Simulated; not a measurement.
A plane-wave DFT run (scalar-relativistic PAW potentials unless the input names others): input and command.

```yaml
crystal:
  lattice:
    - [0.0, 4.48935055, 4.48935055]
    - [4.48935055, 0.0, 4.48935055]
    - [4.48935055, 4.48935055, 0.0]
  atoms:
    - { symbol: Al, position: [0.625, 0.125, 0.125] }
    - { symbol: Al, position: [0.125, 0.625, 0.125] }
    - { symbol: Al, position: [0.125, 0.125, 0.625] }
    - { symbol: Al, position: [0.125, 0.125, 0.125] }
    - { symbol: H, position: [0.80509041, 0.80509041, 0.19490959] }
    - { symbol: H, position: [0.19490959, 0.19490959, 0.80509041] }
    - { symbol: H, position: [0.80509041, 0.19490959, 0.80509041] }
    - { symbol: H, position: [0.19490959, 0.80509041, 0.19490959] }
    - { symbol: H, position: [0.19490959, 0.80509041, 0.80509041] }
    - { symbol: H, position: [0.80509041, 0.19490959, 0.19490959] }
    - { symbol: H, position: [0.44490959, 0.44490959, 0.05509041] }
    - { symbol: H, position: [0.05509041, 0.05509041, 0.44490959] }
    - { symbol: H, position: [0.44490959, 0.05509041, 0.44490959] }
    - { symbol: H, position: [0.05509041, 0.44490959, 0.05509041] }
    - { symbol: H, position: [0.05509041, 0.44490959, 0.44490959] }
    - { symbol: H, position: [0.44490959, 0.05509041, 0.05509041] }
basis:
  ecutwfc: 420
kpoints:
  mp_grid: { grid: [6, 6, 6] }
hamiltonian:
  xc: pbe
scf:
  occupations: { method: gaussian, width: 0.02 }
  max_iter: 100
output:
  forces: true
  eigenvalues: true
  stress: true
relax:
  adjacent_minimum: "off"
  f_tol: 0.01
  max_steps: 1
  cell: { stress_tol: 0.05 }
```

```bash
dft run input.yaml --threads 1 --pin off --max-ram 2560MiB --backend cpu --events-out ev --progress --plain --runs-dir out
```

Abridged log:
```
Basis set: ecut = 420 eV, 3527 PW (Γ), exchange–correlation on 90×90×90 points (8 copies of the dense FFT grid, shifted against one another)
Bands: 28, of which v1, the nominal top of the filled ones, is band 12 counted from 1 (11 counted from 0)
Symmetry: 48 space group operations
k-points: 16 of 216
SCF iter   1: F=—  HF=-2340.633743 eV  |F-HF|=—  |Δ(HF+E_count)|=         —  Δρ=1.92e-3  dr2=4.92e-3  ethr=1.77e-3  ⟨swp⟩=6.4  Hψ=2610  notcnv=0  defer=34
SCF iter   2: F=—  HF=-2340.638370 eV  |F-HF|=—  |Δ(HF+E_count)|=   4.63e-3  Δρ=8.35e-4  dr2=8.93e-4  ethr=2.05e-5  ⟨swp⟩=3.4  Hψ=901  notcnv=0  defer=158
SCF iter   3: F=—  HF=-2340.639537 eV  |F-HF|=—  |Δ(HF+E_count)|=   1.17e-3  Δρ=1.01e-4  dr2=1.37e-5  ethr=3.72e-6  ⟨swp⟩=2.0  Hψ=569  notcnv=0  defer=158
SCF iter   4: F=—  HF=-2340.639403 eV  |F-HF|=—  |Δ(HF+E_count)|=   1.34e-4  Δρ=2.04e-5  dr2=1.15e-6  ethr=5.72e-8  ⟨swp⟩=2.0  Hψ=528  notcnv=0  defer=158
SCF iter   5: F=—  HF=-2340.639425 eV  |F-HF|=—  |Δ(HF+E_count)|=   2.21e-5  Δρ=4.42e-6  dr2=2.53e-8  ethr=4.81e-9  ⟨swp⟩=2.1  Hψ=465  notcnv=0  defer=158
SCF iter   6: F=—  HF=-2340.639425 eV  |F-HF|=—  |Δ(HF+E_count)|=   2.54e-8  Δρ=6.58e-7  dr2=5.65e-10  ethr=1.05e-10  ⟨swp⟩=2.0  Hψ=476  notcnv=0  defer=158
SCF iter   7: F=-2340.639425 eV  HF=-2340.639425 eV  |F-HF|=1.14e-11  |Δ(HF+E_count)|=  8.41e-10  Δρ=6.39e-8  dr2=1.02e-11  ethr=1.00e-12  ⟨swp⟩=12.1  Hψ=2573  notcnv=0
SCF 1 converged in 7 iterations: F = -2340.639425 eV  dr2 = 1.02e-11
relax step   1: F+E_penalty+E_count = -2340.63942466 eV  Δ(F+E_penalty+E_count) = +0.000e0 eV  max|allowed force component| = 8.185e-2 eV/Å  Δτ_max = 0.0000 Å  P = +1.719 GPa  Ω = 180.959 Å³  (7 SCF iters, accepted)
Step failed. What follows is not a result of the run: it is the report of the last solve that finished, which converged after 7 SCF iterations.
Free energy (F): -2340.639425 eV
Harris-Foulkes:  -2340.639425 eV  (|F-HF|=1.14e-11)
Internal energy: -2340.639425 eV  (E = F + TS)
E sigma→0 (E₀):  -2340.639425 eV
Fermi energy:    1.461386 eV
--- Forces (eV/Å), atoms counted from 1 ---
  atom   1  Al     0.00000000     0.00000000     0.00000000
  atom   2  Al     0.00000000     0.00000000     0.00000000
  atom   3  Al     0.00000000     0.00000000     0.00000000
  atom   4  Al     0.00000000     0.00000000     0.00000000
  atom   5  H      0.00000000     0.00000000    -0.08184656
  atom   6  H      0.00000000     0.00000000     0.08184656
  atom   7  H      0.00000000    -0.08184656     0.00000000
  atom   8  H      0.00000000     0.08184656     0.00000000
  atom   9  H     -0.08184656     0.00000000     0.00000000
  atom  10  H      0.08184656     0.00000000     0.00000000
  atom  11  H      0.00000000     0.00000000     0.08184656
  atom  12  H      0.00000000     0.00000000    -0.08184656
  atom  13  H      0.00000000     0.08184656     0.00000000
  atom  14  H      0.00000000    -0.08184656     0.00000000
  atom  15  H      0.08184656     0.00000000     0.00000000
  atom  16  H     -0.08184656     0.00000000     0.00000000
--- Stress (GPa, compression-positive) ---
        1.719384       0.000000       0.000000
        0.000000       1.719384       0.000000
        0.000000       0.000000       1.719384
  P = ⅓ Tr σ = 1.7194 GPa (17.194 kbar)
End of that report.
this run last wrote the structure of step 1 to <dir>
```

Question: What is wrong with this input?

Answer: The fault is too few relaxation steps (relax.max_steps: 80 → 1, the first being the value of the sound run). Setting it back cures it. The log, from which this was withheld above, says: «Error: variable-cell relaxation did not converge after 1 steps: max|allowed force component| = 8.18e-2 eV/Å (threshold 1.0e-2), largest principal stress residual = 1.72e0 GPa on the free part of the cell (threshold 5.0e-2). Raise `relax.max_steps` over both its present limit and 1, loosen the thresholds …» The run stopped without converging. A reference run from the same start on usual settings converged, and the end of its own relaxation has pressure 0.04 GPa, largest force 0.003 eV/Å, gap on the mesh 3.11 eV.

Time: 2.8 s on 1 thread of Intel(R) Xeon(R) 6975P-C (Granite Rapids) (shared host), peak memory 0.47 GiB.